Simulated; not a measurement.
A plane-wave DFT run (scalar-relativistic PAW potentials unless the input names others): input and command.

```yaml
crystal:
  lattice:
    - [2.66649047, 0.0, 0.00939821]
    - [0.0, 1.88810576, 0.0]
    - [-0.60966908, 0.0, 4.76572377]
  atoms:
    - { symbol: Hf, position: [0.2838760623, 0.75, 0.6526329079] }
    - { symbol: Hf, position: [0.7161239377, 0.25, 0.3473670921] }
    - { symbol: S, position: [0.88567241, 0.75, 0.1765573108] }
    - { symbol: S, position: [0.11432759, 0.25, 0.8234426892] }
    - { symbol: S, position: [0.2381557431, 0.25, 0.446670725] }
    - { symbol: S, position: [0.7618442569, 0.75, 0.553329275] }
    - { symbol: S, position: [0.5575174987, 0.2103640163, 0.8236911833] }
    - { symbol: S, position: [0.4705355553, 0.75, 0.1762534949] }
basis:
  ecutwfc: 420
kpoints:
  mp_grid: { grid: [6, 8, 4] }
hamiltonian:
  xc: pbesol
scf:
  occupations: { method: gaussian, width: 0.05 }
  max_iter: 100
output:
  forces: true
  eigenvalues: true
  stress: true
```

```bash
dft run input.yaml --threads 2 --pin off --max-ram 5120MiB --backend cpu --events-out ev --progress --plain --runs-dir out
```

Abridged log:
```
Basis set: ecut = 420 eV, 477 PW (Γ), exchange–correlation on 36×30×72 points (8 copies of the dense FFT grid, shifted against one another)
Bands: 53, of which v1, the nominal top of the filled ones, is band 44 counted from 1 (43 counted from 0)
Symmetry: 1 space group operations
k-points: 100 of 192 (time reversal used)
SCF iter   1: F=—  HF=-39672.814607 eV  |F-HF|=—  |Δ(HF+E_count)|=         —  Δρ=5.34e0  dr2=8.28e3  ethr=1.77e-3  ⟨swp⟩=71.4  Hψ=134869  notcnv=0  defer=373
SCF iter   2: F=—  HF=-38131.631531 eV  |F-HF|=—  |Δ(HF+E_count)|=    1.54e3  Δρ=5.38e0  dr2=1.35e4  ethr=1.77e-3  ⟨swp⟩=45.6  Hψ=242370  notcnv=875  defer=882
SCF iter   3: F=—  HF=-36101.361382 eV  |F-HF|=—  |Δ(HF+E_count)|=    2.03e3  Δρ=1.45e0  dr2=4.50e2  ethr=1.77e-3  ⟨swp⟩=17.5  Hψ=79378  notcnv=0  defer=603
SCF iter   4: F=—  HF=-35916.704331 eV  |F-HF|=—  |Δ(HF+E_count)|=    1.85e2  Δρ=7.33e-1  dr2=1.41e2  ethr=1.77e-3  ⟨swp⟩=12.4  Hψ=35294  notcnv=0  defer=601
SCF iter   5: F=—  HF=-35877.535803 eV  |F-HF|=—  |Δ(HF+E_count)|=    3.92e1  Δρ=2.05e-1  dr2=5.85e0  ethr=1.77e-3  ⟨swp⟩=12.8  Hψ=31452  notcnv=0  defer=612
SCF iter   6: F=—  HF=-35877.010781 eV  |F-HF|=—  |Δ(HF+E_count)|=   5.25e-1  Δρ=9.81e-2  dr2=2.46e0  ethr=1.77e-3  ⟨swp⟩=9.7  Hψ=19135  notcnv=0  defer=484
SCF iter   7: F=—  HF=-35876.519187 eV  |F-HF|=—  |Δ(HF+E_count)|=   4.92e-1  Δρ=3.37e-2  dr2=5.36e-1  ethr=1.77e-3  ⟨swp⟩=9.2  Hψ=15796  notcnv=0  defer=581
SCF iter   8: F=—  HF=-35876.451531 eV  |F-HF|=—  |Δ(HF+E_count)|=   6.77e-2  Δρ=2.06e-2  dr2=1.20e-1  ethr=6.09e-4  ⟨swp⟩=9.0  Hψ=13602  notcnv=0  defer=330
SCF iter   9: F=—  HF=-35876.419274 eV  |F-HF|=—  |Δ(HF+E_count)|=   3.23e-2  Δρ=5.85e-3  dr2=9.29e-3  ethr=1.36e-4  ⟨swp⟩=8.3  Hψ=16455  notcnv=0  defer=279
SCF iter  10: F=—  HF=-35876.419548 eV  |F-HF|=—  |Δ(HF+E_count)|=   2.74e-4  Δρ=2.83e-3  dr2=2.50e-3  ethr=1.06e-5  ⟨swp⟩=5.3  Hψ=16939  notcnv=0  defer=184
SCF iter  11: F=—  HF=-35876.419450 eV  |F-HF|=—  |Δ(HF+E_count)|=   9.83e-5  Δρ=1.45e-3  dr2=8.33e-4  ethr=2.84e-6  ⟨swp⟩=4.0  Hψ=11087  notcnv=0  defer=175
SCF iter  12: F=—  HF=-35876.419275 eV  |F-HF|=—  |Δ(HF+E_count)|=   1.75e-4  Δρ=4.67e-4  dr2=8.24e-5  ethr=9.46e-7  ⟨swp⟩=3.5  Hψ=11405  notcnv=0  defer=172
SCF iter  13: F=—  HF=-35876.419354 eV  |F-HF|=—  |Δ(HF+E_count)|=   7.92e-5  Δρ=1.03e-4  dr2=4.72e-6  ethr=9.36e-8  ⟨swp⟩=5.3  Hψ=15277  notcnv=0  defer=172
SCF iter  14: F=—  HF=-35876.419355 eV  |F-HF|=—  |Δ(HF+E_count)|=   1.40e-6  Δρ=3.88e-5  dr2=8.06e-7  ethr=5.37e-9  ⟨swp⟩=6.0  Hψ=16447  notcnv=0  defer=171
SCF iter  15: F=-35876.419356 eV  HF=-35876.419356 eV  |F-HF|=7.02e-8  |Δ(HF+E_count)|=   5.36e-7  Δρ=1.32e-5  dr2=4.37e-8  ethr=1.14e-10  ⟨swp⟩=42.9  Hψ=93858  notcnv=0
SCF 1 converged in 15 iterations: F = -35876.419356 eV  dr2 = 4.37e-8
SCF converged after 15 iterations
Free energy (F): -35876.419356 eV
Harris-Foulkes:  -35876.419356 eV  (|F-HF|=7.02e-8)
Internal energy: -35876.416271 eV  (E = F + TS)
E sigma→0 (E₀):  -35876.417813 eV
Entropy (-TS):   -0.003085 eV (-0.386 meV/atom)
Fermi energy:    82.511214 eV
--- Forces (eV/Å), atoms counted from 1 ---
  atom   1  Hf    -0.75104347   -20.13865034    -5.02754632
  atom   2  Hf    -0.12772862    -0.32253773    17.30110570
  atom   3  S    252.84230532     0.02856982  -134.50415101
  atom   4  S   -185.28843495     8.33699616   136.13990666
  atom   5  S      0.31654995    -0.33850976   -98.68716802
  atom   6  S     -0.45834545    -1.25539629    97.52135923
  atom   7  S    183.59885090    13.70880514   120.85759531
  atom   8  S   -250.13224935    -0.01931626  -133.60196713
--- Stress (GPa, compression-positive) ---
     8517.835138      38.151036      33.513651
       38.151020    7602.698608     117.895705
       33.513648     117.895686    6711.231546
  P = ⅓ Tr σ = 7610.5884 GPa (76105.884 kbar)
```

Problem. The run was meant for a cell not far from equilibrium. What is wrong with this input?

Solution. The fault is a lattice far too small (lattice vectors times 0.529). Setting it back cures it. The run converged all the same, with an energy at zero smearing 79.9 eV/atom above the reference's, pressure 7610.59 GPa, largest force 286.392 eV/Å, no gap on the mesh, so convergence alone doesn't show that an input is right. A reference run of the cell with lattice vectors 5.0389 0.0000 0.0178; 0.0000 3.5680 0.0000; -1.1521 0.0000 9.0059 Å and the atoms in their places converged with pressure -1.29 GPa, largest force 1.641 eV/Å, gap on the mesh 0.50 eV.

The run took 55 s on 2 threads of Arm Neoverse V1 (shared host), peak memory 0.39 GiB.